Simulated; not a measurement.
## FeAgO2 (R-3m): exchange between two sublattices

All numbers are calculated (PBEsol+U, U_eff = 3.0 eV (Dudarev form) on Fe d, fully localised double counting, scalar-relativistic datasets, 420 eV, PAW set soft_2 (made for PBE), 7×7×7 mesh, Gaussian smearing of 0.05 eV) with a plane-wave PAW code.

```yaml
crystal:
  lattice:
    - [1.51955, -0.87731, 12.39334]
    - [-1.51955, -0.87731, 12.39334]
    - [0.00000, -3.50925, 12.39334]
  atoms:
    - { symbol: Fe, position: [0.50000, 0.50000, 0.75000] }
    - { symbol: Ag, position: [0.00000, 0.00000, 0.00000] }
    - { symbol: O, position: [0.11120, 0.11120, 0.94440] }
    - { symbol: O, position: [0.88880, 0.88880, 0.55560] }
    - { symbol: Fe, position: [0.50000, 0.50000, 0.25000] }
    - { symbol: Ag, position: [0.00000, 0.00000, 0.50000] }
    - { symbol: O, position: [0.11120, 0.11120, 0.44440] }
    - { symbol: O, position: [0.88880, 0.88880, 0.05560] }
```

The structure is that of a cell as deposited in COD, unrelaxed. The cell shown is twice the primitive one, so that more magnetic patterns fit.

Cell and atoms stay fixed; no spin–orbit coupling. The cell holds two magnetic ions, atoms 1 and 5, and the lowest free states with their moments parallel and opposed are compared.

Task: Which order lies lower, by how much, and what else changes?

Result: The opposed one, by 2.5 meV/atom (9.9 meV per magnetic ion). Parallel: gap 0.67 eV, moments Fe 3.90; O 0.31 μB (cell 10.00 μB), pressure -0.6 GPa. Opposed: gap 1.03 eV, moments Fe 3.89, -3.89; O -0.29, 0.29 μB, pressure -0.8 GPa.

Both states fill the shells alike (parallel: Fe 5↑ 0↓, 5.85 e; opposed: Fe 5↑ 0↓, 5.85 e; Fe 0↑ 5↓, 5.85 e; their occupation matrices agree within 0.15, spins exchanged on the turned ion), so they differ in the order of the moments and not in the filling. A natural orbital (eigenvector of a shell's occupation matrix) is counted as filled above 0.75 (0.9 in a metal) and as partly filled from 0.35 up to that; ↑ and ↓ are the spin channels. The gap is wider by 0.37 eV with opposed moments; with parallel ones the gaps within each spin are 1.30 and 1.23 eV. With spin off the cell lies 414.7 meV/atom from the lower state (gap zero (metallic)).

In the opposed pattern, atom 1 has 0 of its 6 magnetic neighbours at 3.04 Å, 0 of 6 at 5.26 Å, 0 of 6 at 6.08 Å, 6 of 6 at 6.44 Å turned against it; the energy difference holds only the couplings to turned neighbours.

Only these patterns were run; an order that needs another cell may lie lower. At this level the cell was started in 18 ways, of which 2 didn't converge. For metallic states the mesh is coarse, so energy differences carry some meV/atom. Spin–orbit coupling is left out. U wasn't fitted or computed for this material, so the results show what this U gives and needn't match the real solid. A gap on the mesh alone may shrink between mesh points. Site moments are integrated in small spheres and here fall short of the shell's N↑ − N↓.

Time and hardware: 16 timed runs behind this (inputs of 8 atoms) took 6.3 to 38 s of wall time each (median 16 s), on 4 threads of Arm Neoverse V2. Launch command: `dft run input.yaml --threads 4 --pin off --max-ram 6144MiB --backend cpu --events-out ev --progress --plain --runs-dir out`. The hosts were shared with other jobs. The program was a development build.
